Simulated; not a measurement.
TiNi:

```
Ni Ti
1.0
     2.98807    0.00000    0.00000
     0.00000    2.98807    0.00000
     0.00000    0.00000    2.98807
Ni Ti
1 1
Direct
  0.00000 0.00000 0.00000
  0.50000 0.50000 0.50000
```

The cell comes from a database or a generator and needn't be the stable form of this composition.

Program: an electronic-structure code. Alike in all runs: potentials or basis built-in PAW; spin collinear, ferromagnetic start; cell as given; k mesh 9 × 9 × 9.

Order these runs on this cell by their pressure, lowest first.
A. level PBE; cutoff (eV) 420; smearing gaussian 0.014 eV
B. level r2SCAN; cutoff (eV) 500; smearing fermi-dirac 0.05 eV; points for each segment of the path 14
C. level BLYP; cutoff (eV) 420; smearing fermi-dirac 0.05 eV; points for each segment of the path 14
D. level revPBE; cutoff (eV) 420; smearing fermi-dirac 0.05 eV; points for each segment of the path 14

B (0.4 GPa), A (3.9 GPa), D (6.9 GPa), C (9.3 GPa).

Caveats: the PAW data sets come from PBE, with cores solved anew for the run's functional, which leaves a small shift of forces and pressure (some runs); the starting moments weren't kept (some runs); the magnetic or orbital state may not be the lowest (some runs).

Wall time of the runs with 2 atoms in the input: revPBE band structure, 3.5 s; PBE single point, 3.7 s; BLYP band structure, 4.2 s; r2SCAN band structure, 8.4 s. They ran on 2 threads of Intel Xeon Platinum 8259CL (Skylake/Cascade Lake) or Intel Xeon Platinum 8488C (Sapphire Rapids). Each time covers all that its run computed. The hosts were shared, and the program was a development build.
